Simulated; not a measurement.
A 20-atom cell of LaCoO3 (R-3c) from a materials database, relaxed with r2SCAN. Space group R-3c (No. 167), trigonal; conventional cell a = 5.422 Å, c = 12.973 Å, 11.01 Å³ an atom. Around La lie 9 O at 2.41–2.69 Å; around Co lie 6 O at 1.93 Å; around O lie 2 Co at 1.93 Å and 3 La at 2.41–2.69 Å. The runs used a cell of 20 atoms, 2 times the primitive one, so meshes, points and the kind of gap refer to a folded zone.

```
La Co O
1.0
     5.33868   -0.00974    0.00475
     0.00995    5.42278   -0.00132
     0.16204    0.00158    7.60711
La Co O
4 4 12
Cartesian
  5.3842 2.7019 1.9059
  2.8008 5.4189 5.7064
  2.7098 -0.0043 1.9042
  0.1265 2.7127 5.7047
  0.0000 0.0000 0.0000
  0.0810 0.0008 3.8036
  2.7553 2.7073 3.8053
  2.6743 2.7065 0.0017
  2.7152 3.0066 1.9034
  5.4606 0.2912 5.7100
  0.0501 5.1235 1.9005
  2.7955 2.4080 5.7071
  4.2431 3.9116 4.0166
  1.4878 1.2043 0.2113
  4.0229 4.2103 7.3992
  1.2675 1.5030 3.5939
  1.3530 3.9177 7.3967
  3.9364 1.2007 3.5962
  1.5743 4.2139 4.0144
  4.1577 1.4969 0.2138
```

3 runs of a plane-wave code on this cell differ in the functional (and in the settings that go with it). Levels are in eV from each run's valence top; v1 is the last filled band, c1 the first empty one.

Run A, mean stress 0.0 GPa (compression positive):

| point | v4 | v3 | v2 | v1 | c1 | c2 |
| --- | --- | --- | --- | --- | --- | --- |
| Γ | -0.28 | -0.28 | -0.25 | 0.00 | 0.49 | 0.59 |
| C | -0.33 | -0.25 | -0.20 | -0.13 | 0.69 | 1.00 |
| M₂ | -0.60 | -0.60 | -0.50 | -0.50 | 2.10 | 2.10 |
| D | -0.38 | -0.38 | -0.38 | -0.38 | 1.00 | 1.00 |

Run B, mean stress +4.1 GPa (compression positive):

| point | v4 | v3 | v2 | v1 | c1 | c2 |
| --- | --- | --- | --- | --- | --- | --- |
| Γ | -0.47 | -0.31 | -0.23 | -0.08 | 0.05 | 0.18 |
| C | -0.41 | -0.24 | -0.19 | -0.08 | 0.13 | 0.26 |
| M₂ | -0.59 | -0.59 | -0.50 | -0.50 | 1.34 | 1.34 |
| D | -0.34 | -0.34 | -0.34 | -0.34 | 0.28 | 0.28 |

Run C, mean stress -2.4 GPa (compression positive):

| point | v4 | v3 | v2 | v1 | c1 | c2 |
| --- | --- | --- | --- | --- | --- | --- |
| Γ | -0.14 | -0.13 | -0.09 | 0.00 | 2.65 | 2.69 |
| C | -0.29 | -0.16 | -0.09 | -0.09 | 2.88 | 3.26 |
| M₂ | -0.53 | -0.53 | -0.39 | -0.39 | 4.48 | 4.48 |
| D | -0.33 | -0.33 | -0.32 | -0.32 | 3.28 | 3.28 |

Task: Match the runs to PBE, r2SCAN, HSE06.

Result: A is r2SCAN, B is PBE, C is HSE06. In order of the gap: PBE none (overlap 0.07), r2SCAN 0.49, HSE06 2.65 eV. The stress vanishes for r2SCAN, which relaxed the cell.

No spin polarisation and no zero-point or thermal motion.

The runs are scalar-relativistic, without spin-orbit coupling.

The stress of a hybrid is loosely converged in these runs.

Where bands overlap, v1 and c1 are numbered by the electron count and aren't everywhere filled or empty.

Gaps or overlaps of about a tenth of an eV are at the limit of these meshes: between the points read a gap can be smaller or closed.

The meshes of the hybrids are coarse, so their gaps aren't converged to the digits shown.

Wall times with 20 atoms in the input: PBE relaxation, 55 s; PBE band structure, 55 s; r2SCAN relaxation, 65 s; r2SCAN single point, 66 s; HSE06 single point, 7.5 min. They ran on one NVIDIA H100 GPU, with 2 threads of AMD EPYC 7R13 (Zen 3). The times give a sense of scale, and aren't a controlled comparison. The hosts were shared, so the times are rough. The program was a development build.
